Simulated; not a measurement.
CaOHCl (P6_3mc) from a database structure at its r2SCAN geometry, run at 2 levels of theory. (Simulation; spin polarisation is off.)

The HSE06 input:
```yaml
crystal:
  lattice:
    - [3.8641468723, 0.0, 0.0]
    - [-1.9320734361, 3.3464493554, 0.0]
    - [0.0, 0.0, 9.8178613604]
  atoms:
    - { symbol: Ca, position: [0.3333333333, 0.6666666667, 0.0007592802] }
    - { symbol: Ca, position: [0.6666666667, 0.3333333333, 0.5007592802] }
    - { symbol: H, position: [0.0, 0.0, 0.1660534583] }
    - { symbol: H, position: [0.0, 0.0, 0.6660534583] }
    - { symbol: Cl, position: [0.3333333333, 0.6666666667, 0.3173582326] }
    - { symbol: Cl, position: [0.6666666667, 0.3333333333, 0.8173582326] }
    - { symbol: O, position: [0.0, 0.0, 0.0676280289] }
    - { symbol: O, position: [0.0, 0.0, 0.5676280289] }
kpoints:
  mp_grid: { grid: [6, 6, 2] }
  band_path:
    path:
      - [0.0, 0.0, 0.0]
      - [0.5, 0.0, 0.0]
      - [0.3333333333, 0.3333333333, 0.0]
      - [0.0, 0.0, 0.5]
      - [0.5, 0.0, 0.5]
      - [0.3333333333, 0.3333333333, 0.5]
    npoints: 1
hamiltonian:
  xc: hse06
scf:
  occupations: { method: fixed }
  n_extra_bands: 6
output:
  forces: true
  stress: true
  eigenvalues: true
  write_density: true
  write_potential: true
  elf: true
  volumetric_format: npy
```

Main results, then, where recorded, the levels near the gap in eV from the Fermi energy (columns number the bands from 0), one row a point of the path (Γ, M, K, A, L, H):
```
Crystal: 8 atoms, lattice volume = 126.956 Å³
Symmetry: 12 space group operations
Space group: P63mc (ITA 186)
```
```
Basis set: ecut = 420 eV, 2517 PW (Γ)
k-points: 14 of 72
SCF 1 stopped early in 2 iterations: F = -6971.444189 eV  dr2 = 4.96e-4
Exchange kernel: α = 0.2500, screened, ω = 0.2079 Å⁻¹, Wigner–Seitz truncation, v(0) = 1046.0331 eV·Å³, q-mesh 6×6×2
SCF 2 stopped early in 7 iterations: F = -6974.397774 eV  dr2 = 6.07e-6
hybrid outer 1: dexx = +1.901e-2 eV, tail = 3.90e-5 eV
SCF 3 converged in 5 iterations: F = -6974.397807 eV  dr2 = 2.59e-10
hybrid outer 2: dexx = +1.073e-6 eV, tail = 7.78e-9 eV, Δε = 1.84e-3 eV, ΔF = 4.83e-3 eV/Å
Free energy (F): -6974.397807 eV
Fermi energy:    1.935603 eV
--- Forces (eV/Å), atoms counted from 1 ---
  atom   1  Ca      0.00000      0.00000    -0.01410
  atom   2  Ca      0.00000      0.00000    -0.01410
  atom   3  H       0.00000      0.00000    -0.14717
  atom   4  H       0.00000      0.00000    -0.14717
  atom   5  Cl      0.00000      0.00000      0.03482
  atom   6  Cl      0.00000      0.00000      0.03482
  atom   7  O       0.00000      0.00000      0.12651
  atom   8  O       0.00000      0.00000      0.12651
--- Stress (GPa, compression-positive) ---
        0.530976       0.000000       0.000000
        0.000000       0.530976       0.000000
        0.000000       0.000000       0.426663
  P = ⅓ Tr σ = 0.4962 GPa (4.962 kbar)
```
```tsv
band_20	band_21	band_22	band_23	band_24	band_25	band_26
-0.219	-0.219	0.000	0.000	6.894	7.884	9.039
-0.926	-0.501	-0.378	-0.263	7.754	8.780	8.890
-0.655	-0.655	-0.577	-0.577	8.305	8.305	9.332
-0.101	-0.101	-0.101	-0.101	7.683	7.683	8.620
-0.563	-0.563	-0.438	-0.438	8.158	8.158	9.024
-1.041	-1.041	-0.388	-0.388	8.379	8.379	9.414
```

The HSE06 gap is direct at Γ: 6.89 eV.

**Question.** In the first input these blocks are replaced (the band path and keys that only write files left aside):
```yaml
hamiltonian:
  xc: pbe0
```
What comes out?

**Answer.**
```
Basis set: ecut = 420 eV, 2517 PW (Γ)
k-points: 14 of 72
SCF 1 stopped early in 2 iterations: F = -6971.444162 eV  dr2 = 4.92e-4
SCF 2 stopped early in 7 iterations: F = -6975.504073 eV  dr2 = 2.56e-6
hybrid outer 1: dexx = +2.509e-2 eV, tail = 3.92e-5 eV
SCF 3 converged in 5 iterations: F = -6975.504250 eV  dr2 = 1.55e-9
hybrid outer 2: dexx = +1.823e-6 eV, tail = 1.91e-8 eV, Δε = 1.66e-3 eV, ΔF = 3.75e-3 eV/Å
Free energy (F): -6975.504250 eV
Fermi energy:    1.538356 eV
--- Forces (eV/Å), atoms counted from 1 ---
  atom   1  Ca      0.00000      0.00000    -0.01457
  atom   2  Ca      0.00000      0.00000    -0.01457
  atom   3  H       0.00000      0.00000    -0.14344
  atom   4  H       0.00000      0.00000    -0.14344
  atom   5  Cl      0.00000      0.00000      0.03399
  atom   6  Cl      0.00000      0.00000      0.03399
  atom   7  O       0.00000      0.00000      0.12400
  atom   8  O       0.00000      0.00000      0.12400
--- Stress (GPa, compression-positive) ---
        0.445827       0.000000       0.000000
        0.000000       0.445827       0.000000
        0.000000       0.000000       0.338039
  P = ⅓ Tr σ = 0.4099 GPa (4.099 kbar)
```
```tsv
band_20	band_21	band_22	band_23	band_24	band_25	band_26
-0.223	-0.223	0.000	0.000	7.619	8.632	9.793
-0.941	-0.511	-0.387	-0.270	8.510	9.548	9.648
-0.670	-0.670	-0.588	-0.588	9.067	9.067	10.109
-0.102	-0.102	-0.102	-0.102	8.415	8.415	9.378
-0.574	-0.574	-0.447	-0.447	8.917	8.917	9.786
-1.060	-1.060	-0.398	-0.398	9.141	9.141	10.187
```
The PBE0 gap is direct at Γ: 7.62 eV. The mean stress, +0.4 GPa, is small, and the program warns that its thresholds are loose for a hybrid's stress.

Totals of different functionals can't be compared.

The meshes of the hybrids are coarse, so their gaps aren't converged to the digits shown.

Wall times with 8 atoms in the input: PBE band structure, 11 s; PBE relaxation, 35 s; r2SCAN relaxation, 56 s; HSE06 single point, 87 s; PBE0 single point, 90 s. They ran on 4 threads of Intel Xeon Platinum 8375C (Ice Lake). Launch command: `dft run input.yaml --threads 4 --pin off --max-ram 5529MiB --backend cpu --events-out ev --progress --plain --runs-dir out`. This isn't a like-for-like benchmark. The hosts were shared, so the times are rough. The program was a development build.
